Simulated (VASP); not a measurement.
**VASP 6.6.1 run: AgI**

INCAR

```
NELM = 120
NELECT = 18.5
LASPH = .TRUE.
ISMEAR = -1
LCHARG = .FALSE.
LREAL = .FALSE.
EDIFF = 1E-7
IBRION = -1
PREC = Accurate
ISIF = 2
SIGMA = 0.02
ENCUT = 520
GGA = PE
NSW = 0
LWAVE = .FALSE.
NBANDS = 16
```

KPOINTS

```
KPOINTS created by Atomic Simulation Environment
0
Gamma
8 8 8
0 0 0
```

POSCAR

```
Ag I
 1.0000000000000000
     0.0000000000000000    3.2346722512000001    3.2346722512000001
     3.2346722512000001    0.0000000000000000    3.2346722512000001
     3.2346722512000001    3.2346722512000001    0.0000000000000000
 Ag  I
   1   1
Cartesian
  0.0000000000000000  0.0000000000000000  0.0000000000000000
  3.2346722511999997  3.2346722511999997  3.2346722511999997
```

The recommended PBE PAW datasets give the neutral cell 18 valence electrons.

Command

```
mpirun -np 1 vasp_std
```

OSZICAR

```
N       E                     dE             d eps       ncg     rms          rms(c)
DAV:   1     0.905410540505E+02    0.90541E+02   -0.78557E+03   952   0.963E+02
DAV:   2     0.988332858501E+00   -0.89553E+02   -0.83785E+02  1136   0.195E+02
DAV:   3    -0.205465521179E+01   -0.30430E+01   -0.30370E+01  1136   0.370E+01
DAV:   4    -0.209533325153E+01   -0.40678E-01   -0.40677E-01  1416   0.403E+00
DAV:   5    -0.209551024908E+01   -0.17700E-03   -0.17700E-03  1168   0.221E-01    0.557E+00
DAV:   6    -0.207447307305E+01    0.21037E-01   -0.12918E-01  1080   0.407E+00    0.355E+00
DAV:   7    -0.207746774779E+01   -0.29947E-02   -0.49500E-02  1080   0.189E+00    0.102E+00
DAV:   8    -0.207762391228E+01   -0.15616E-03   -0.96634E-03  1160   0.122E+00    0.344E-01
DAV:   9    -0.207777489928E+01   -0.15099E-03   -0.10759E-03  1096   0.377E-01    0.789E-02
DAV:  10    -0.207787182427E+01   -0.96925E-04   -0.10312E-04  1168   0.763E-02    0.398E-02
DAV:  11    -0.207790223883E+01   -0.30415E-04   -0.97555E-05  1072   0.103E-01    0.221E-02
DAV:  12    -0.207790081735E+01    0.14215E-05   -0.30735E-06  1176   0.207E-02    0.149E-02
DAV:  13    -0.207789997707E+01    0.84028E-06   -0.28737E-06  1080   0.214E-02    0.513E-03
DAV:  14    -0.207789995861E+01    0.18453E-07   -0.27281E-07  1120   0.378E-03
   1 F= -.20779000E+01 E0= -.20774016E+01  d E =-.996791E-03
```

Standard output (part)

```
POSCAR found type information on POSCAR AgI
 POSCAR found :  2 types and       2 ions
 LDA part: xc-table for (Slater+PW92), standard interpolation
 POSCAR, INCAR and KPOINTS ok, starting setup
 WAVECAR not read
 entering main loop
 the old and the new charge density differ
    0.557E+00
```

From OUTCAR

```
k-points           NKPTS =     29   k-points in BZ     NKDIM =     29   number of bands    NBANDS=     16

   NELECT =      18.5000    total number of electrons

   dimension x,y,z NGX =    36 NGY =   36 NGZ =   36
   dimension x,y,z NGXF=    72 NGYF=   72 NGZF=   72

  energy-cutoff  :      520.00
  volume of cell :       67.69
      direct lattice vectors                 reciprocal lattice vectors
     0.000000000  3.234672251  3.234672251    -0.154575166  0.154575166  0.154575166
     3.234672251  0.000000000  3.234672251     0.154575166 -0.154575166  0.154575166
     3.234672251  3.234672251  0.000000000     0.154575166  0.154575166 -0.154575166

 k-points in reciprocal lattice and weights: KPOINTS created by Atomic Simulation Env
   0.00000000  0.00000000  0.00000000       0.002
   0.12500000  0.00000000  0.00000000       0.016
   0.25000000  0.00000000  0.00000000       0.016
   0.37500000  0.00000000  0.00000000       0.016
   0.50000000  0.00000000  0.00000000       0.008
   0.12500000  0.12500000  0.00000000       0.012
   0.25000000  0.12500000  0.00000000       0.047
   0.37500000  0.12500000  0.00000000       0.047
   ...

 E-fermi :   5.2512

 k-point     1 :       0.0000    0.0000    0.0000
  band No.  band energies     occupation
      1      -9.2737      2.00000
      2       0.3824      2.00000
      3       0.3824      2.00000
      4       0.4075      2.00000
      5       0.4075      2.00000
      6       0.4075      2.00000
      7       1.8061      2.00000
      8       1.8061      2.00000
      9       1.8061      2.00000
     10       3.6301      2.00000
     11      10.8906      0.00000
     12      10.8906      0.00000
     13      10.8906      0.00000
     14      11.8477      0.00000
     15      11.8477      0.00000
     16      11.8477      0.00000

 k-point     2 :       0.1250    0.0000    0.0000
  band No.  band energies     occupation
      1      -9.2253      2.00000
      2       0.2322      2.00000
      3       0.2322      2.00000
      4       0.3158      2.00000
      5       0.4263      2.00000
      6       0.4263      2.00000
      7       1.2276      2.00000
      8       1.9950      2.00000
      9       1.9950      2.00000
     10       4.3899      2.00000
     11       9.8708      0.00000
     12      10.5077      0.00000
     13      10.5077      0.00000
     14      11.4951      0.00000
     15      11.4951      0.00000
     16      11.6923      0.00000

 k-point     3 :       0.2500    0.0000    0.0000
  band No.  band energies     occupation
      1      -9.1032      2.00000
      2      -0.2221      2.00000
      3      -0.0441      2.00000
      4      -0.0441      2.00000
      5       0.4775      2.00000
      6       0.4775      2.00000
      7       0.8213      2.00000
      8       2.3670      2.00000
      9       2.3670      2.00000
     10       5.5210      0.00000
     11       8.7351      0.00000
     12       9.4518      0.00000
     13       9.4518      0.00000
     14      11.5818      0.00000
     15      12.0466      0.00000
     16      12.0466      0.00000

 ...

  Total        3.7081273      3.7081273      3.7081273      0.0000000      0.0000000      0.0000000
  in kB       87.7696504     87.7696504     87.7696504      0.0000000      0.0000000      0.0000000
  external PRESSURE =      87.7696504 kB  Pullay stress =       0.0000000 kB

 POSITION                                       TOTAL-FORCE (eV/Angst)
 -----------------------------------------------------------------------------------
      0.00000      0.00000      0.00000         0.000000      0.000000     -0.000000
      3.23467      3.23467      3.23467         0.000000      0.000000      0.000000
 -----------------------------------------------------------------------------------
    total drift:                                0.000000      0.000000      0.000000

  FREE ENERGIE OF THE ION-ELECTRON SYSTEM (eV)
  ---------------------------------------------------
  free  energy   TOTEN  =        -2.0778999586 eV

  energy  without entropy=       -2.0769031679  energy(sigma->0) =       -2.07740156
```

It converged. Results: pressure 8.8 GPa.

The cell is charged and sits in a uniform background.

On sound settings PBE gives a gap of 0.92 eV on its mesh and a pressure of -3.4 GPa for the intended cell.

The run took about 29 s on one core of a shared host (Intel Xeon Platinum 8488C) and held 0.21 GiB at most.
